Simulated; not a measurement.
# How far is PAW off for YbSb?

```
CELL_PARAMETERS angstrom
0.00000 2.96100 2.96100
2.96100 0.00000 2.96100
2.96100 2.96100 0.00000
ATOMIC_POSITIONS crystal
Yb 0.00000 0.00000 0.00000
Sb 0.50000 0.50000 0.50000
```

Atoms are numbered in the order listed.

Conventional cell: a = 5.922 Å, b = 5.922 Å, c = 5.922 Å, α = 90.00°, β = 90.00°, γ = 90.00°. Yb (atom 1) has 6 Sb at 2.96 Å as nearest neighbours. Around Sb (atom 2) lie 6 Yb at 2.96 Å.

The cell comes from COD entry 9008773, which wasn't checked; take it as a given geometry.

Where the f shell is localised, expect the real compound to differ from this run without U.

No spin–orbit coupling, which matters for the heavy atoms here.

All numbers are computed: DFT, PBE, PAW with the program's default frozen-core files, scalar-relativistic; DFT, PBE, all-electron PAW with datasets made for the crystal, scalar-relativistic; DFT, PBE, all-electron LAPW, scalar-relativistic.

For PAW: a Γ-centred 10×10×10 k mesh, Fermi–Dirac smearing of 0.08 eV, cutoff 420 eV, no spin polarisation. The crystal-made all-electron datasets (AE datasets) take a cutoff of 280 eV at this cell. LAPW targets a basis error of 1 meV/atom. The runs share mesh, smearing and spin set-up. Plane-wave (PAW) pressures include the program's estimate of the Pulay term.

Stress and pressure are positive in compression.

Levels count from the Fermi level.

| quantity | PAW | AE datasets | LAPW |
| --- | --- | --- | --- |
| pressure (GPa) | 9.43 | 9.44 | 9.44 |
| highest filled level at Γ (eV) | -0.401 | -0.401 | -0.401 |
| lowest empty level at Γ (eV) | 1.928 | 1.927 | 1.927 |
| highest filled level at W (eV) | -0.324 | -0.324 | -0.324 |
| lowest empty level at W (eV) | 3.996 | 3.996 | 3.996 |
| highest filled level at X (eV) | -0.376 | -0.378 | -0.378 |
| lowest empty level at X (eV) | 0.360 | 0.360 | 0.360 |

Time and hardware: 3 timed runs behind this (inputs of 2 atoms) took 14 to 47 s of wall time each, on one thread (processor not recorded). The program was a development build.
